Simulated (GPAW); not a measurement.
A run of GPAW 26.7.0 is set up as follows.

The input run.py:

```python
from ase.dft.bandgap import bandgap
from ase.io import read, write
from gpaw import GPAW, PW
from gpaw.response.df import DielectricFunction

atoms = read('POSCAR')

calc = GPAW(mode=PW(400),
            xc='PBE',
            kpts={'size': (8, 8, 8), 'gamma': True},
            occupations={'name': 'fermi-dirac', 'width': 0.05},
            nbands=24,
            convergence={'density': 1e-06},
            maxiter=150,
            txt='gpaw.txt')
atoms.calc = calc
energy = atoms.get_potential_energy()
calc.write('gs.gpw')
write('result.traj', atoms)
print(f'Energy: {energy:.6f} eV')
print('Fermi level:', round(calc.get_fermi_level(), 4), 'eV')
print(f'Gap: {bandgap(calc)[0]:.4f} eV, direct: {bandgap(calc, direct=True)[0]:.4f} eV')

dense = calc.fixed_density(kpts={'size': (10, 10, 10), 'gamma': True},
                           nbands=57, convergence={'bands': 51, 'eigenstates': 1e-7},
                           update_fermi_level=True, txt='dense.txt')
dense.write('dense.gpw', mode='all')

df = DielectricFunction('dense.gpw', frequencies={'type': 'nonlinear', 'domega0': 0.05, 'omega2': 10},
                        eta=0.1, ecut=50, nbands=51, rate='eta', txt='df.txt')
for direction in ['x', 'z']:
    df.get_dielectric_function(xc='RPA', direction=direction, filename=f'df_{direction}.csv')
```

File POSCAR:

```
NbAl3
1.0
   -1.9296785438      1.9296785438      4.3208780057
    1.9296785438     -1.9296785438      4.3208780057
    1.9296785438      1.9296785438     -4.3208780057
Nb Al
1 3
Direct
    0.0000000000      0.0000000000      0.0000000000
    0.2500000000      0.7500000000      0.5000000000
    0.7500000000      0.2500000000      0.5000000000
    0.5000000000      0.5000000000      0.0000000000
```

Potentials or basis: GPAW PAW data sets (gpaw-data 1.2.1), pw.

Run with:

```bash
$ OMP_NUM_THREADS=1 python run.py
```

Estimate the band gap on the k mesh.

none (metal or under the smearing width).

Dielectric function (mean over the directions given):
```tsv
energy (eV)	real part	imaginary part
0.25	7.44	29.63
1.15	26.12	14.33
2.18	12.55	22.78
3.17	1.19	22.94
4.16	-0.73	19.59
5.16	-6.39	15.34
6.15	-8.64	8.48
7.12	-7.37	3.74
8.16	-4.68	2.00
9.18	-3.41	1.12
10.06	-2.49	0.67
11.09	-1.79	0.42
12.08	-1.22	0.32
13.00	-0.92	0.24
14.10	-0.57	0.16
15.13	-0.32	0.13
16.21	-0.12	0.11
17.36	0.05	0.09
18.58	0.18	0.08
19.87	0.30	0.07
```

Caveat: the intraband term hangs on this k mesh; the long-wavelength limit can be off by several per cent where d states take part; spectra need much finer meshes, so this one isn't converged; independent-particle spectra lack excitons.

Timing: the GPAW run behind this (4 atoms in its input) took 8.6 min on one thread of Intel Xeon Platinum 8259CL (Skylake/Cascade Lake). The host was shared with other jobs, which can slow a run.
